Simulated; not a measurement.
## YAu: the change of pressure with volume per atom

Results calculated with an electronic-structure code, not measured. Periodic Kohn-Sham DFT of a crystal at fixed atoms; pressure and stress are positive in compression; the energy is the free energy less that of spherical unpolarised free atoms; site moments are those in the method's own spheres, positive along +z.

Cell of the first row (space group Pm-3m, No. 221):
```
YAu
1.0
      3.4863     0.0000     0.0000
      0.0000     3.4863     0.0000
      0.0000     0.0000     3.4863
Y Au
1 1
Direct
  0.50000 0.50000 0.50000
  0.00000 0.00000 0.00000
```

Settings of every row: method all-electron PAW; functional LDA; relativity scalar; k mesh 10x10x10; filling fermi-dirac; smearing width 0.05 eV; nucleus gaussian.

Atom start moment: 0 on all atoms.

Limits: no spin-orbit coupling on heavy atoms.

| row | volume per atom (Å³) | pressure (GPa) |
| --- | --- | --- |
| 1 | 21.188 | 2.924 |
| 2 | 21.638 | 0.563 |
| 3 | 22.089 | ? |
| 4 | 22.315 | -2.523 |
| 5 | 22.54 | -3.442 |
| 6 | 22.765 | -4.311 |
| 7 | 22.991 | -5.132 |
| 8 | 23.442 | -6.64 |
| 9 | 23.892 | -7.984 |

Question: what pressure should row 3 give?

Worked fit of pressure. Take u = (V_r/V)^(2/3) − 1 with V_r = 22.652 Å³ an atom, which is twice the finite (Eulerian) strain; such expansions in the strain, on which the Birch-Murnaghan equation of state is built, carry the rest volume and the bulk modulus. The shown rows have u = 0.04555, 0.031, 0.01004, 0.00331, -0.00331, -0.00985, -0.02259, -0.03491. Least squares give pressure = −3.8799 + 130.944 × u + 392.48 × u² + 261 × u³ GPa; a parabola predicts inner rows, each left out in turn, worse (root mean square 0.0044 against 0.0023 GPa). The rows lie off it by 0.000, -0.001, 0.002, 0.000, -0.002, 0.000, 0.001, 0.000. The pressure vanishes at u = 0.0273, or V = 21.75 Å³ an atom, and there the bulk modulus at fixed shape and fractions is B = −V dP/dV = (2/3)(1 + u) dP/du = 105 GPa. The withheld row has u = 0.01692, so the fit gives −3.8799 + 130.944 × (0.01692) + 392.48 × (0.01692)² + 261 × (0.01692)³ = -1.551 GPa.

The calculation gave -1.551 GPa. The fit meets it to the printed digit.

Run times: 9 timed runs behind this (inputs of 2 atoms) needed 7.6 to 14 s of wall time each (median 8.7 s), on one thread of Arm Neoverse V2. Launch command: `dft run input.yaml --threads 1 --pin off --max-ram 3072MiB --backend cpu --events-out ev --progress --plain --runs-dir out`. The hosts were shared, so the times are rough. The program was a development build.
